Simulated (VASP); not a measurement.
Here is a VASP 6.6.1 calculation.

run.py

```python
from ase import Atoms
from ase.calculators.vasp import Vasp
from ase.dft.bandgap import bandgap

atoms = Atoms(
    ['V', 'V', 'O', 'O', 'O', 'O'],
    cell=[[2.512075, -1.533597, 0.0], [2.512075, 1.533597, 0.0], [-3.105816, 0.0, 9.606458]],
    scaled_positions=[[0.993515, 0.004816, 0.001201], [0.993515, 0.004816, 0.501201], [0.272875, 0.253497, 0.3989], [0.272875, 0.253497, 0.8989], [0.715982, 0.746083, 0.1021295], [0.715982, 0.746083, 0.6021295]],
    pbc=True,
)
atoms.set_initial_magnetic_moments([2.0, -2.0, 0.0, 0.0, 0.0, 0.0])
calc = Vasp(
    directory='calc',
    xc='revpbe',
    pp='PBE',
    setups='recommended',
    prec='Accurate',
    encut=520,
    ediff=1e-06,
    ismear=-5,
    sigma=0.05,
    lreal=False,
    lasph=True,
    nelm=100,
    algo='Normal',
    isif=2,
    lwave=False,
    lcharg=True,
    ispin=2,
    lorbit=11,
    lmaxmix=4,
    lelf=True,
    lvhar=True,
    kpts=[10, 10, 3],
    gamma=True,
)
atoms.calc = calc

print('energy (eV):', atoms.get_potential_energy())
print('free energy (eV):', atoms.get_potential_energy(force_consistent=True))
print('forces (eV/A):')
print(atoms.get_forces())
print('stress (eV/A^3, Voigt):', atoms.get_stress())
print('Fermi level (eV):', calc.get_fermi_level())
print('moment (muB):', atoms.get_magnetic_moment())
print('site moments (muB):', atoms.get_magnetic_moments())
gap, top, bottom = bandgap(calc)
print('band gap (eV):', gap, 'from (spin, k, band)', top, 'to', bottom)
```

Potentials or basis: VASP PAW PBE potentials, release 64 (V_sv, O).

Run with:

```bash
$ python run.py
```

What does it give for the net moment?

0.00 μB per cell.

Estimate the band gap on the k mesh.

none (metal or under the smearing width).

Stress tensor (GPa, compression positive):
```
-5.13  0.20  0.33
 0.20 -8.85 -1.89
 0.33 -1.89 -1.54
```

Caveat: the PAW data sets were made with another functional, which shifts forces and pressure a little; semilocal functionals often make such compounds metallic where correlation or magnetic order opens a gap, which also shifts bond lengths; tetrahedron occupations give inexact forces and stress in metals.

Run time: the revPBE single point behind this (6 atoms in its input) took 11 min of wall time on one MPI rank of Intel Xeon Platinum 8259CL (Skylake/Cascade Lake). The host was shared with other jobs, which can slow a run.
